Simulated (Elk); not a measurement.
Runs of Elk 11.2.3 (patched build) on WC (Qusongite). Symmetry: P-6m2, No. 187, hexagonal system. The conventional cell has a = 2.907 Å, b = 2.907 Å, c = 2.837 Å, α = 90.00°, β = 90.00°, γ = 120.00°. W (site symmetry -6m2) is surrounded by 6 C at 2.20 Å. C (site symmetry -6m2) has 6 W at 2.20 Å as nearest neighbours. 

| level | muffin-tin radii | lmaxo | V0 of scaled cells (Å³/atom) | B0 (GPa) |
| --- | --- | --- | --- | --- |
| LDA | W 2.36, C 1.52 bohr | 10 | 10.13 | 425 |
| PBEsol | W 2.36, C 1.52 bohr | 10 | 10.29 | 409 |
| PBE | C 1.52, W 2.36 bohr | 8 | 10.53 | 386 |
| LDA | C 1.52, W 2.36 bohr | 10 | 10.13 | 425 |
| PBEsol | W 2.36, C 1.52 bohr | 8 | 10.29 | (a) |

Alike in all rows: task equation of state; potentials or basis APW+lo converged; no spin polarisation; cell as given; k mesh 10 × 10 × 9; smearing fermi-dirac 0.05 eV; rgkmax 10.

Estimate the missing entries.

(a) 410.

Caveats: the cell was scaled at fixed shape and fractional positions, which overstates the stiffness of a crystal with free parameters, most of all of layers and chains.

Not every run made on this cell is shown here.

Wall times with 2 atoms in the input: PBE single point, 13 min on 4 threads; PBEsol equation of state, 16 min on 4 threads; LDA equation of state (2 runs), 32 to 35 min each on 2 to 4 threads; PBEsol single point, 44 min on 2 threads. They ran on various Arm Neoverse and Intel Xeon processors. This isn't a like-for-like benchmark. The hosts were shared with other jobs.
